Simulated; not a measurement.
# YbAs (Fm-3m): equation of state

How stiff is YbAs (Fm-3m)? Energies and pressures are computed at volumes on both sides of the relaxed cell and fitted.

Computed with an electronic-structure code (DFT PBE, scalar-relativistic, plane waves, PAW, unless a step's input says otherwise).

### Step 1. Starting point

It takes space group Fm-3m (No. 225, cubic). Conventional cell: a = 5.805 Å, b = 5.805 Å, c = 5.805 Å, α = 90.00°, β = 90.00°, γ = 90.00°. Yb (site symmetry m-3m) has 6 As at 2.90 Å as nearest neighbours. Around As (site symmetry m-3m) lie 6 Yb at 2.90 Å.

Structure file:

```
Yb As
1.0
     0.00000    2.90252    2.90252
     2.90252    0.00000    2.90252
     2.90252    2.90252    0.00000
Yb As
1 1
Cartesian
  0.0000 0.0000 0.0000
  2.9025 2.9025 2.9025
```

This cell comes from an earlier session at PBE: 24.453 Å³/atom at 0.00 GPa, on a 10×10×10 mesh.

Volume factors to run: 0.980, 1.020, 0.960, 1.040.

### Step 2. Volume × 0.980

Input file input.yaml:

```yaml
crystal:
  lattice:
    - [0.0, 2.8830443532, 2.8830443532]
    - [2.8830443532, 0.0, 2.8830443532]
    - [2.8830443532, 2.8830443532, 0.0]
  atoms:
    - { symbol: Yb, position: [0.0, 0.0, 0.0] }
    - { symbol: As, position: [0.5, 0.5, 0.5] }
basis:
  ecutwfc: 420
  ecutrho_ratio: 4
kpoints:
  mp_grid: { grid: [10, 10, 10] }
hamiltonian:
  xc: pbe
scf:
  occupations: { method: gaussian, width: 0.05 }
output:
  forces: true
  stress: true
  eigenvalues: true
```

Command:

```
$ dft run input.yaml --threads 4 --pin off --max-ram 10240MiB --backend cpu --events-out ev --progress --plain --runs-dir out
```

Standard output, cut to the lines that bear on the results:

```text
Warning: RAYON_NUM_THREADS=4 ignored (pool sized by the plan → 4); use --threads N
[...]
Pseudopotentials: kind: paw
Pseudopotential: Yb, paw, valence charge 24, recommended cutoff 420 eV (normal), Yb.paw
Pseudopotential: As, paw, valence charge 15, recommended cutoff 420 eV (normal), As.paw
Functional definition: PBE
[...]
Crystal: 2 atoms, lattice volume = 47.927 Å³
Basis set: ecut = 420 eV, 941 PW (Γ), exchange–correlation on 60×60×60 points (8 copies of the dense FFT grid, shifted against one another)
Bands: 24, of which v1, the nominal top of the filled ones, is band 20 counted from 1 (19 counted from 0)
Symmetry: 48 space group operations
Space group: Fm-3m (ITA 225), of the structure as read, at distance tolerance 3.6e-5 Å
k-points: 47 of 1000
[...]
SCF iter   1: F=—  HF=-18653.420400 eV  |F-HF|=—  |Δ(HF+E_count)|=         —  Δρ=5.87e-3  dr2=1.62e-2  ethr=1.77e-3  ⟨swp⟩=5.3  Hψ=4719  notcnv=0
[...]
SCF iter   9: F=-18653.416551 eV  HF=-18653.416551 eV  |F-HF|=2.39e-8  |Δ(HF+E_count)|=   5.69e-9  Δρ=3.20e-6  dr2=7.31e-9  ethr=8.08e-11  ⟨swp⟩=4.9  Hψ=4598  notcnv=0
[...]
SCF converged after 9 iterations
Free energy (F): -18653.416551 eV
[...]
E sigma→0 (E₀):  -18653.414460 eV
Entropy (-TS):   -0.004181 eV (-2.090 meV/atom)
Fermi energy:    11.797594 eV
[...]
--- Forces (eV/Å), atoms counted from 1 ---
  atom   1  Yb    -0.00000000     0.00000000     0.00000000
  atom   2  As     0.00000000    -0.00000000    -0.00000000
[...]
--- Stress (GPa, compression-positive) ---
        1.211734       0.000000       0.000000
       -0.000000       1.211734       0.000000
        0.000000      -0.000000       1.211734
  P = ⅓ Tr σ = 1.2117 GPa (12.117 kbar)
--- Band table (eV; the first three rows and the last of 47) ---
  k-point 0: bands = ["-39.2400", "-22.2980", "-22.2980", "-22.2847", "-22.2847", "-22.2847", "-11.4170", "-11.4170", "-11.4170", "1.1347", "11.1164", "11.1164", "11.1164", "11.4613", "11.4906", "11.4906", "11.4906", "13.2907", "13.2907", "13.2907", "14.7255", "14.7255", "14.7255", "15.7037"]
[...]
```

Wall time 0.61 s (4 threads of Intel Xeon 6975P-C (Granite Rapids), shared host); peak memory 0.46 GiB.

Result: volume 23.964 Å³/atom, pressure 1.21 GPa, a metal on this mesh.

### Step 3. Scaling the volume by 1.020

input.yaml: that of step 2 with these lines changed.

```diff
@@ -2,5 +2,5 @@
   lattice:
-    - [0.0, 2.8830443532, 2.8830443532]
-    - [2.8830443532, 0.0, 2.8830443532]
-    - [2.8830443532, 2.8830443532, 0.0]
+    - [0.0, 2.9217475534, 2.9217475534]
+    - [2.9217475534, 0.0, 2.9217475534]
+    - [2.9217475534, 2.9217475534, 0.0]
   atoms:
```

Command:

```
$ dft run input.yaml --threads 4 --pin off --max-ram 10240MiB --backend cpu --events-out ev --progress --plain --runs-dir out
```

Standard output, cut to the lines that bear on the results:

```text
Warning: RAYON_NUM_THREADS=4 ignored (pool sized by the plan → 4); use --threads N
[...]
[... 4 set-up lines as earlier in the session ...]
[...]
Crystal: 2 atoms, lattice volume = 49.884 Å³
Basis set: ecut = 420 eV, 941 PW (Γ), exchange–correlation on 60×60×60 points (8 copies of the dense FFT grid, shifted against one another)
Bands: 24, of which v1, the nominal top of the filled ones, is band 20 counted from 1 (19 counted from 0)
[... 1 set-up line as earlier in the session ...]
Space group: Fm-3m (ITA 225), of the structure as read, at distance tolerance 3.7e-5 Å
k-points: 47 of 1000
[...]
SCF iter   1: F=—  HF=-18653.420700 eV  |F-HF|=—  |Δ(HF+E_count)|=         —  Δρ=6.31e-3  dr2=2.00e-2  ethr=1.77e-3  ⟨swp⟩=5.4  Hψ=4730  notcnv=0
[...]
SCF iter   9: F=-18653.416795 eV  HF=-18653.416795 eV  |F-HF|=7.86e-10  |Δ(HF+E_count)|=   3.71e-8  Δρ=2.43e-6  dr2=3.42e-9  ethr=1.06e-10  ⟨swp⟩=5.5  Hψ=4668  notcnv=0
[...]
SCF converged after 9 iterations
Free energy (F): -18653.416795 eV
[...]
E sigma→0 (E₀):  -18653.414536 eV
Entropy (-TS):   -0.004519 eV (-2.260 meV/atom)
Fermi energy:    11.190039 eV
[...]
--- Forces (eV/Å), atoms counted from 1 ---
  atom   1  Yb    -0.00000000    -0.00000000     0.00000000
  atom   2  As     0.00000000    -0.00000000    -0.00000000
[...]
--- Stress (GPa, compression-positive) ---
       -1.092982       0.000000      -0.000000
       -0.000000      -1.092982       0.000000
        0.000000       0.000000      -1.092982
  P = ⅓ Tr σ = -1.0930 GPa (-10.930 kbar)
--- Band table (eV; the first three rows and the last of 47) ---
  k-point 0: bands = ["-39.8806", "-22.8894", "-22.8894", "-22.8774", "-22.8774", "-22.8774", "-12.0621", "-12.0621", "-12.0621", "0.6910", "10.5424", "10.5424", "10.5424", "10.8706", "10.8931", "10.8931", "10.8931", "12.6060", "12.6060", "12.6060", "14.1641", "14.1641", "14.1641", "14.8978"]
[...]
```

Wall time 0.68 s (4 threads of Intel Xeon 6975P-C (Granite Rapids), shared host); peak memory 0.46 GiB.

In short: volume 24.942 Å³/atom, pressure -1.09 GPa, a metal on this mesh.

### Step 4. Volume × 0.960

input.yaml: that of step 3 with these lines changed.

```diff
@@ -2,5 +2,5 @@
   lattice:
-    - [0.0, 2.9217475534, 2.9217475534]
-    - [2.9217475534, 0.0, 2.9217475534]
-    - [2.9217475534, 2.9217475534, 0.0]
+    - [0.0, 2.8632968543, 2.8632968543]
+    - [2.8632968543, 0.0, 2.8632968543]
+    - [2.8632968543, 2.8632968543, 0.0]
   atoms:
```

Command:

```
$ dft run input.yaml --threads 4 --pin off --max-ram 10240MiB --backend cpu --events-out ev --progress --plain --runs-dir out
```

Standard output, cut to the lines that bear on the results:

```text
Warning: RAYON_NUM_THREADS=4 ignored (pool sized by the plan → 4); use --threads N
[...]
[... 4 set-up lines as earlier in the session ...]
[...]
Crystal: 2 atoms, lattice volume = 46.949 Å³
Basis set: ecut = 420 eV, 941 PW (Γ), exchange–correlation on 60×60×60 points (8 copies of the dense FFT grid, shifted against one another)
Bands: 24, of which v1, the nominal top of the filled ones, is band 20 counted from 1 (19 counted from 0)
[... 2 set-up lines as earlier in the session ...]
k-points: 47 of 1000
[...]
SCF iter   1: F=—  HF=-18653.408914 eV  |F-HF|=—  |Δ(HF+E_count)|=         —  Δρ=5.71e-3  dr2=1.47e-2  ethr=1.77e-3  ⟨swp⟩=5.3  Hψ=4779  notcnv=0
[...]
SCF iter   8: F=-18653.405128 eV  HF=-18653.405128 eV  |F-HF|=1.95e-8  |Δ(HF+E_count)|=   8.09e-7  Δρ=7.11e-6  dr2=3.11e-8  ethr=2.56e-10  ⟨swp⟩=8.0  Hψ=6423  notcnv=0
[...]
SCF converged after 8 iterations
Free energy (F): -18653.405128 eV
[...]
E sigma→0 (E₀):  -18653.403146 eV
Entropy (-TS):   -0.003964 eV (-1.982 meV/atom)
Fermi energy:    12.119542 eV
[...]
--- Forces (eV/Å), atoms counted from 1 ---
  atom   1  Yb     0.00000000    -0.00000000     0.00000000
  atom   2  As     0.00000000     0.00000000     0.00000000
[...]
--- Stress (GPa, compression-positive) ---
        2.554249       0.000000      -0.000000
        0.000000       2.554249      -0.000000
       -0.000000      -0.000000       2.554249
  P = ⅓ Tr σ = 2.5542 GPa (25.542 kbar)
--- Band table (eV; the first three rows and the last of 47) ---
  k-point 0: bands = ["-38.9012", "-21.9857", "-21.9857", "-21.9716", "-21.9716", "-21.9716", "-11.0761", "-11.0761", "-11.0761", "1.3698", "11.4204", "11.4204", "11.4204", "11.7740", "11.8072", "11.8072", "11.8072", "13.6546", "13.6546", "13.6546", "15.0222", "15.0222", "15.0222", "16.0273"]
[...]
```

It took 0.58 s on 4 threads of Intel Xeon 6975P-C (Granite Rapids), shared host; peak memory 0.45 GiB.

In short: volume 23.475 Å³/atom, pressure 2.55 GPa, metallic.

### Step 5. Volume × 1.040

input.yaml: that of step 4 with these lines changed.

```diff
@@ -2,5 +2,5 @@
   lattice:
-    - [0.0, 2.8632968543, 2.8632968543]
-    - [2.8632968543, 0.0, 2.8632968543]
-    - [2.8632968543, 2.8632968543, 0.0]
+    - [0.0, 2.9407204717, 2.9407204717]
+    - [2.9407204717, 0.0, 2.9407204717]
+    - [2.9407204717, 2.9407204717, 0.0]
   atoms:
```

Command:

```
$ dft run input.yaml --threads 4 --pin off --max-ram 10240MiB --backend cpu --events-out ev --progress --plain --runs-dir out
```

Standard output, cut to the lines that bear on the results:

```text
Warning: RAYON_NUM_THREADS=4 ignored (pool sized by the plan → 4); use --threads N
[...]
[... 4 set-up lines as earlier in the session ...]
[...]
Crystal: 2 atoms, lattice volume = 50.862 Å³
Basis set: ecut = 420 eV, 965 PW (Γ), exchange–correlation on 60×60×60 points (8 copies of the dense FFT grid, shifted against one another)
Bands: 24, of which v1, the nominal top of the filled ones, is band 20 counted from 1 (19 counted from 0)
[... 2 set-up lines as earlier in the session ...]
k-points: 47 of 1000
[...]
SCF iter   1: F=—  HF=-18653.410924 eV  |F-HF|=—  |Δ(HF+E_count)|=         —  Δρ=6.53e-3  dr2=2.20e-2  ethr=1.77e-3  ⟨swp⟩=5.4  Hψ=4717  notcnv=0
[...]
SCF iter   8: F=-18653.407074 eV  HF=-18653.407074 eV  |F-HF|=4.24e-8  |Δ(HF+E_count)|=   8.74e-8  Δρ=6.88e-6  dr2=3.57e-8  ethr=2.56e-10  ⟨swp⟩=4.0  Hψ=5557  notcnv=0
[...]
SCF converged after 8 iterations
Free energy (F): -18653.407074 eV
[...]
E sigma→0 (E₀):  -18653.404741 eV
Entropy (-TS):   -0.004666 eV (-2.333 meV/atom)
Fermi energy:    10.903075 eV
[...]
--- Forces (eV/Å), atoms counted from 1 ---
  atom   1  Yb     0.00000000     0.00000000     0.00000000
  atom   2  As     0.00000000    -0.00000000     0.00000000
[...]
--- Stress (GPa, compression-positive) ---
       -2.078798       0.000000       0.000000
        0.000000      -2.078798       0.000000
        0.000000       0.000000      -2.078798
  P = ⅓ Tr σ = -2.0788 GPa (-20.788 kbar)
--- Band table (eV; the first three rows and the last of 47) ---
  k-point 0: bands = ["-40.1835", "-23.1702", "-23.1702", "-23.1588", "-23.1588", "-23.1588", "-12.3674", "-12.3674", "-12.3674", "0.4811", "10.2712", "10.2712", "10.2712", "10.5913", "10.6108", "10.6108", "10.6108", "12.2834", "12.2834", "12.2834", "13.8984", "13.8984", "13.8984", "14.4665"]
[...]
```

It took 0.63 s on 4 threads of Intel Xeon 6975P-C (Granite Rapids), shared host; peak memory 0.46 GiB.

Result: volume 25.431 Å³/atom, pressure -2.08 GPa, no gap.

### Step 6. The fit

Energies have the smearing extrapolated to zero and count from the lowest point.

```csv
volume (Å³/atom),energy (meV/atom),pressure (GPa),gap (eV)
23.475,7.43,2.55,metal
23.964,1.77,1.21,metal
24.453,0.00,0.00,metal
24.942,1.74,-1.09,metal
25.431,6.63,-2.08,metal
```

volume (Å³/atom), energy (meV/atom) and a bar:
```
    23.47        7.4 ##############################
    23.96        1.8 #######
    24.45        0.0 
    24.94        1.7 #######
    25.43        6.6 ###########################
```

### Step 7. Results

```
          quantity           value
                V0  24.447 Å³/atom
                B0          57 GPa
               B0′             4.1
scatter of the fit  0.001 meV/atom
```

A third-order Birch–Murnaghan fit puts the minimum at 24.45 Å³/atom with a bulk modulus of 57 GPa. One per cent of compression takes about 0.57 GPa. These are values at 0 K without zero-point motion. Spin polarisation wasn't allowed in this run. No U acts on the 4f shell, so its levels can lie too near the Fermi level. Spin–orbit coupling is left out, though the cell holds Yb; it splits the 4f levels.
